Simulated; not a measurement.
# CsLiMoO4: the band gap up the ladder of functionals

One table from this session's results is given with a row withheld; the runs are named, their logs left out.

Code: an electronic-structure code. PAW datasets, plane waves. Spin-unpolarised throughout; all numbers are computed.

## Starting point

The cell was relaxed beforehand with r2SCAN.

It is cubic, F-43m (No. 216); conventional cell a = 8.414 Å, 21.28 Å³ an atom. Around Cs lie 12 O at 3.50 Å and 4 Li at 3.64 Å; around Li lie 4 O at 1.88 Å; around Mo lie 4 O at 1.76 Å; around O lie 1 Mo at 1.76 Å and 1 Li at 1.88 Å.

Coordinates:

```
Cs Li Mo O
1.0
     0.00000    4.20711    4.20711
     4.20711    0.00000    4.20711
     4.20711    4.20711    0.00000
Cs Li Mo O
1 1 1 4
Direct
  0.75000 0.75000 0.75000
  0.50000 0.50000 0.50000
  0.25000 0.25000 0.25000
  0.88702 0.37099 0.37099
  0.37099 0.37099 0.88702
  0.37099 0.88702 0.37099
  0.37099 0.37099 0.37099
```

Set-up of the first run:

File input.yaml:

```yaml
crystal:
  lattice:
    - [0.0, 4.2071107225, 4.2071107225]
    - [4.2071107225, 0.0, 4.2071107225]
    - [4.2071107225, 4.2071107225, 0.0]
  atoms:
    - { symbol: Cs, position: [0.75, 0.75, 0.75] }
    - { symbol: Li, position: [0.5, 0.5, 0.5] }
    - { symbol: Mo, position: [0.25, 0.25, 0.25] }
    - { symbol: O, position: [0.8870152751, 0.3709949083, 0.3709949083] }
    - { symbol: O, position: [0.3709949083, 0.3709949083, 0.8870152751] }
    - { symbol: O, position: [0.3709949083, 0.8870152751, 0.3709949083] }
    - { symbol: O, position: [0.3709949083, 0.3709949083, 0.3709949083] }
kpoints:
  mp_grid: { grid: [6, 6, 6] }
  band_path:
    path:
      - [[0.0, 0.0, 0.0], [-0.5, -0.5, 1.665308333283e-35], [-0.375, -0.375, 0.25]]
      - [[-0.375, -4.600455214046e-17, 0.375], [0.0, 0.0, 0.0], [-5.890172345688e-18, -5.890172345688e-18, 0.5], [-0.5, -0.25, 0.25], [-0.5, -0.5, 1.665308333283e-35]]
    npoints: 10
hamiltonian:
  xc: pbe
scf:
  occupations: { method: fermi_dirac, width: 0.02 }
  n_extra_bands: 5
output:
  forces: true
  stress: true
  eigenvalues: true
```

Started as:

```
dft run input.yaml --threads 4 --pin off --max-ram 5529MiB --backend cpu --events-out ev --progress --plain --runs-dir out
```

Among the steps run: Band structure with PBE; r2SCAN at the same geometry; Single point with HSE06; PBE+SOC at the same geometry; PBE0.

One of the session's tables, all rows but one given; the rest of the session is left out.

| level | gap (eV) |
| --- | --- |
| PBE | 4.50 |
| r2SCAN | 4.91 |
| HSE06 | 5.98 |
| PBE+SOC | 4.50 |
| PBE0 | ? |

Q: Estimate the row for PBE0 from the others.

As computed: gap (eV): 6.76. In the column «gap (eV)» it is the highest.

Meshes: PBE 6×6×6, r2SCAN 6×6×6, HSE06 4×4×4, PBE+SOC 6×6×6, PBE0 4×4×4

In words: The gap runs from 4.50 eV (PBE+SOC) to 6.76 eV (PBE0). Against HSE06, PBE is short by 1.48 eV, at 75 % of it, and r2SCAN 82 %. PBE0 lies 0.78 eV above HSE06, which differs from it by screening the long-range exchange.

To keep in mind: Warnings in the runs' records: stress exchange threshold loose, stress scf threshold loose.

Time and hardware: 5 timed runs behind this (inputs of 7 atoms) needed 5.8 to 82 s of wall time each (median 19 s), on 4 threads of Arm Neoverse V1. For example: PBE band structure, 5.8 s; r2SCAN single point, 6 s; PBE0 single point, 81 s; HSE06 single point, 82 s. The times give a sense of scale, and aren't a controlled comparison. The hosts were shared, and the program was a development build.
